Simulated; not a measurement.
Debugging a dry run that shows the plan of Te₂Mo, space group P-3m1 (unnamed code through its Python package).

`te2mo_plan.py`:
```python
"""Dry run for Te2Mo: grids, bands and k-points."""

import logging
import sys

import dft as az

logging.basicConfig(stream=sys.stdout, format="%(name)s: %(message)s")
logger = logging.getLogger("dft_job")
logger.setLevel(logging.INFO)

SETTINGS = {
    "ecut": 600,
    "kmesh": (4.5, 4, 4),
    "filling": "fermi_dirac",
    "width_ev": 0.1,
}


def main() -> None:
    structure = (
        az.Lattice.from_parameters(3.561383, 3.561383, 38.990268, alpha=90, beta=90, gamma=120)
        .space_group(164)
        .atom("Te", (1 / 3, 2 / 3, 0.859919))
        .atom("Te", (1 / 3, 2 / 3, 0.236369))
        .atom("Te", (2 / 3, 1 / 3, 0.671777))
        .atom("Te", (2 / 3, 1 / 3, 0.048182))
        .atom("Mo", (1 / 3, 2 / 3, 0.717662))
        .atom("Mo", (1 / 3, 2 / 3, 0.094141))
    )

    model = (
        structure.calculation()
        .functional(az.Functional.R2SCAN)
        .basis(SETTINGS["ecut"])  # plane waves up to this kinetic energy
        .kpoints(*SETTINGS["kmesh"])
        .occupations(SETTINGS["filling"], width=SETTINGS["width_ev"])  # the run then minimises F = E - TS
    )
    session = model.session()
    print("features:", ", ".join(session.active_features))
    print("SCF threshold (eV):", session.dr2_threshold)
    planned = session.plan(dry_run=True)
    told = planned.describe()
    for name in ("ecut_ev", "ecutrho_ev", "n_bands", "nominal_top_band", "n_pw_range", "fft_dense", "fft_smooth", "n_sym_ops", "cell_volume_ang3"):
        logger.info(f"{name:18s} {told[name]}")
    for notice in planned.prep()["deck_notices"]:
        print("resolved:", notice["kind"])


if __name__ == "__main__":
    main()
```

Running `python te2mo_plan.py` prints:
```text
Traceback (most recent call last):
  File "te2mo_plan.py", line 51, in <module>
    main()
    ~~~~^^
  File "te2mo_plan.py", line 33, in main
    structure.calculation()
    ~~~~~~~~~~~~~~~~~~~~~~~
    .functional(az.Functional.R2SCAN)
    ~~~~~~~~~~~~~~~~~~~~~~~~~~~~~~~~~
    .basis(SETTINGS["ecut"])  # plane waves up to this kinetic energy
    ~~~~~~~~~~~~~~~~~~~~~~~~~~~~~~~~~~~~~~~~~~~~~~~~~~~~~~~~~~~~~~~~~
    .kpoints(*SETTINGS["kmesh"])
    ~~~~~~~~^^^^^^^^^^^^^^^^^^^^
  ...
dft.errors.InputError: .kpoints: mesh[0] is a whole number (an int, never a float), got 4.5
```
(Library frames cut from the traceback.)

Find the fault and give the corrected script.

The fault: a mesh division isn't a whole number. The correction:

```diff
--- before
+++ after
@@ -13,3 +13,3 @@
     "ecut": 600,
-    "kmesh": (4.5, 4, 4),
+    "kmesh": (7, 7, 1),
     "filling": "fermi_dirac",
```

The mended script runs so:

```console
$ python te2mo_plan.py
features: FinerXcGrid, AnyPaw, Paw, Mgga, R2scan, GeneratedGeometry, FractionalOccupations
SCF threshold (eV): 1e-07
dft_job: ecut_ev            600.0
dft_job: ecutrho_ev         2400.0
dft_job: n_bands            104
dft_job: nominal_top_band   92
dft_job: n_pw_range         [14235, 14349]
dft_job: fft_dense          [30, 30, 320]
dft_job: fft_smooth         [30, 30, 320]
dft_job: n_sym_ops          12
dft_job: cell_volume_ang3   428.27647019596134
resolved: crystallographic_orbits
resolved: space_group_sites
resolved: cutoff_auto_derived
resolved: n_bands_auto_derived
resolved: mixing_algorithm_auto_resolved
resolved: initial_density_resolved
resolved: check_enabled
```

The structure comes from a database and needn't be a stable phase.
